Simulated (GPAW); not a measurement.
Crystal: TiAg.

```
CELL_PARAMETERS angstrom
2.90381 0.00000 0.00000
0.00000 2.90381 0.00000
0.00000 0.00000 8.13270
ATOMIC_POSITIONS crystal
Ag 0.50000 0.00000 0.62675
Ag 0.00000 0.50000 0.37325
Ti 0.50000 0.00000 0.11651
Ti 0.00000 0.50000 0.88349
```

The cell comes from a database or a generator and needn't be the stable form of this composition.

- Program: GPAW 26.7.0
- Task: relaxation of cell and atoms
- Functional: PBEsol
- Potentials or basis: PAW data sets generated in the run's folder for this functional
- Cutoff: 600 eV
- Basis: pw
- k mesh: 6 × 6 × 3
- Occupations: fermi-dirac, width 0.05 eV
- Spin: no spin polarisation

At the start: pressure -3.6 GPa; volume 17.14 Å³/atom.

Task: Where does the relaxation end?

Result: Over 6 steps the energy falls by 5.4 meV/atom and the volume is 16.61 Å³/atom (-3.1 %); space group P4/nmm (No. 129, to 0.05 Å).

Step by step:
| step | energy change (eV) | largest force (eV/Å) | pressure (GPa) | volume (Å³) |
| --- | --- | --- | --- | --- |
| 1 | 0.0000 | 0.1144 | -3.60 | 68.58 |
| 2 | -0.0057 | 0.1030 | -3.17 | 68.29 |
| 3 | -0.0209 | 0.0365 | 0.21 | 66.29 |
| 4 | -0.0214 | 0.0305 | 0.01 | 66.40 |
| 5 | -0.0215 | 0.0255 | -0.02 | 66.42 |
| 6 | -0.0216 | 0.0043 | -0.05 | 66.42 |

Final structure:
```xyz
4
Lattice="2.8729 0.0000 0.0000 0.0000 2.8729 0.0000 0.0000 0.0000 8.0481" Properties=species:S:1:pos:R:3 pbc="T T T"
Ag    1.4364    0.0000    5.0404
Ag    0.0000    1.4364    3.0077
Ti    1.4364    0.0000    0.9515
Ti    0.0000    1.4364    7.0966
```

Caveat: the k mesh is coarse (spacing up to 0.36 Å⁻¹), so the values aren't converged; the real-space grid changes only in steps as the cell moves.

The PBEsol cell relaxation behind this (4 atoms in its input) needed 5.1 min of wall time on one thread of Arm Neoverse V1. The host was shared with other jobs, which can slow a run.
